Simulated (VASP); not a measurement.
NaNiO2:

```
Ni Na O
1.0
     2.66500   -1.43000    0.00000
     2.66500    1.43000    0.00000
    -1.95766    0.00000    5.23600
Ni Na O
1 1 2
Cartesian
  0.0000 0.0000 0.0000
  1.6862 0.0000 2.6180
  3.4469 0.0000 1.0734
  -0.0746 0.0000 4.1626
```

| Item | Value |
| --- | --- |
| Program | VASP 6.6.1 |
| Task | single point |
| Functional | PBE |
| Potentials or basis | VASP PAW PBE potentials, release 64 (Ni, Na_pv, O) |
| Cutoff | 520 eV |
| k mesh | 11 × 11 × 5 |
| Occupations | fermi-dirac, width 0.05 eV |
| Spin | collinear spin, ferromagnetic start |
| Starting moments | [1.0, 0.0, 0.0, 0.0] μB |

On this cell: pressure 0.0 GPa; largest force 0.894 eV/Å; net moment 1.00 μB per cell; site moments Ni +0.73; Na +0.01; O +0.10 μB; band gap on the k mesh none (metal or under the smearing width).

The same run follows on a disturbed copy (atoms moved at random, drawn with an rms of 0.05 Å):

```xyz
4
Lattice="2.6650 -1.4300 0.0000 2.6650 1.4300 0.0000 -1.9577 0.0000 5.2360" Properties=species:S:1:pos:R:3 pbc="T T T"
Ni   -0.0087    0.0060    0.0084
Na    1.6885   -0.0068    2.5975
O     3.4292   -0.0573    1.0591
O    -0.0329    0.0201    4.1847
```

Problem. What does the disturbed cell give?

Solution. The energy (extrapolated to zero smearing) moves by -3.4 meV/atom; pressure 1.7 GPa; largest force 0.737 eV/Å; net moment 1.00 μB per cell; site moments Ni +0.72; Na +0.01; O +0.11 μB; band gap on the k mesh none (metal or under the smearing width).

Forces in eV/Å, atoms in the order of the input:
```
Ni   0.150 -0.426 -0.105
Na   0.034 -0.046  0.172
O   -0.120  0.538 -0.489
O   -0.064 -0.066  0.421
```

Stress tensor (GPa, compression positive):
```
 3.51  0.04 -0.32
 0.04  1.47  1.28
-0.32  1.28  0.10
```

Caveats: a cell with one magnetic atom can't hold antiferromagnetic order, which such compounds often take; semilocal functionals often make such compounds metallic where correlation or magnetic order opens a gap, which also shifts bond lengths.

Of two timed runs behind this (PBE single point; inputs of 4 atoms), the shorter needed 2.2 min of wall time and the longer 4 min, on one MPI rank of Intel Xeon 6975P-C (Granite Rapids). Launch command: `mpirun -np 1 vasp_std > vasp.out`. The hosts were shared with other jobs, which can slow a run.
